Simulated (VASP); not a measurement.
A run of VASP 6.6.1 is set up as follows.

The input INCAR:

```
PREC = Accurate ; ENCUT = 520
EDIFF = 1E-7 ; ISMEAR = 0
SIGMA = 0.014 ; LREAL = False
LASPH = True ; NELM = 100
ALGO = Fast ; ISIF = 2
LWAVE = False ; LCHARG = True
GGA = PE ; LELF = True
LVHAR = True
```

KPOINTS

```
regular mesh
0
Gamma
  8 8 7
```

File POSCAR:

```
HfSi2
1.0
    1.8360000000     -7.2850000000      0.0000000000
    1.8360000000      7.2850000000      0.0000000000
    0.0000000000      0.0000000000      3.6410000000
Hf Si
2 4
Direct
    0.1060000000      0.8940000000      0.2500000000
    0.8940000000      0.1060000000      0.7500000000
    0.7500000000      0.2500000000      0.2500000000
    0.2500000000      0.7500000000      0.7500000000
    0.4410000000      0.5590000000      0.2500000000
    0.5590000000      0.4410000000      0.7500000000
```

Potentials or basis: VASP PAW PBE potentials, release 64 (Hf_pv, Si).

Run with:

```sh
$ cat potpaw_PBE.64/Hf_pv/POTCAR potpaw_PBE.64/Si/POTCAR > POTCAR
$ mpirun -np 1 vasp_std > vasp.out
```

(1) Predict the pressure.

(2) Predict the band gap on the k mesh.

(3) What does it give for the largest force?

## Answers

(1) 1.2 GPa.

(2) none (metal or under the smearing width).

(3) 0.659 eV/Å.

Timing: the PBE single point behind this (6 atoms in its input) took 4.5 min on one MPI rank of Intel Xeon 6975P-C (Granite Rapids). The host was shared with other jobs, which can slow a run.
